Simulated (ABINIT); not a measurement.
The system is Ta2C.

```
CELL_PARAMETERS angstrom
3.10590 0.00000 0.00000
-1.55295 2.68979 0.00000
0.00000 0.00000 4.94640
ATOMIC_POSITIONS crystal
Ta 0.66667 0.33333 0.74799
Ta 0.33333 0.66667 0.25201
C 0.00000 0.00000 0.00000
```

Base run:

```yaml
Program: ABINIT 10.8.3 (patched build)
Functional: AM05
Potentials_or_basis: JTH PAW PBE v2.0
Cutoff: 626 eV
k_mesh: 10 × 10 × 6
Occupations: fermi-dirac, width 0.05 eV
Spin: no spin polarisation
```

Its results: band gap on the k mesh none (metal or under the smearing width); pressure -4.5 GPa; largest force 0.043 eV/Å.

**Question.** The run is repeated on the same cell with these changes: functional from AM05 to revPBE. What comes out?

**Answer.** Band gap on the k mesh none (metal or under the smearing width); pressure 6.4 GPa; largest force 0.299 eV/Å.

revPBE binds less tightly than AM05, so the same cell stands under more pressure.

Caveats: the PAW data sets were made with another functional, which shifts forces and pressure a little.

Wall time of the runs with 3 atoms in the input: revPBE single point, 90 s; AM05 single point, 97 s. They ran on one thread of Arm Neoverse V1. Launch command: `abinit run.abi > log 2>&1`. The times give a sense of scale, and aren't a controlled comparison. The hosts were shared with other jobs, which can slow a run.
